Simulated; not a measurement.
## BP: energy along a strain

BP, F-43m, a = 4.548 Å. The program: PBE, PAW, 420 eV, Γ-centred 10×10×10 mesh on 2 atoms, Gaussian smearing 0.05 eV; no spin polarisation. Cell vectors (Å): 0.000 2.274 2.274; 2.274 0.000 2.274; 2.274 2.274 0.000. The cell is strained by x per cent times the pattern (0 0 0 1 0 0) in the order xx yy zz yz xz xy (engineering shears), with fractional coordinates held. y is the free energy over the start, V0 = 11.761 Å³/atom. Symmetry makes y even in x. Points with a strain past 8.5 % were computed too (4) and aren't used here.

```
x (%) y (meV/atom)
-7.50         42.05
 0.00          0.00
 1.87             ?
 3.75         10.47
 5.62         23.56
```

Task: Fit y = c2 x² + c4 x⁴ to the other rows, get the stiffness along the pattern, and predict the missing energy.

Result: Least squares on the rows shown. y = 0.74373 x² + 6.8048×10⁻⁵ x⁴. The clamped-ion stiffness p·C·p = 2 × 7.437 eV × 160.2 / 11.761 Å³ = 203 GPa, which is C44 in these axes. At x = 1.87 the fit asked for gives 2.60 meV/atom. The run gave 2.60 meV/atom, the same to the digits shown.

Cost: 9 runs of about 0.48 core-minutes in all, on Arm Neoverse V2 (shared hosts).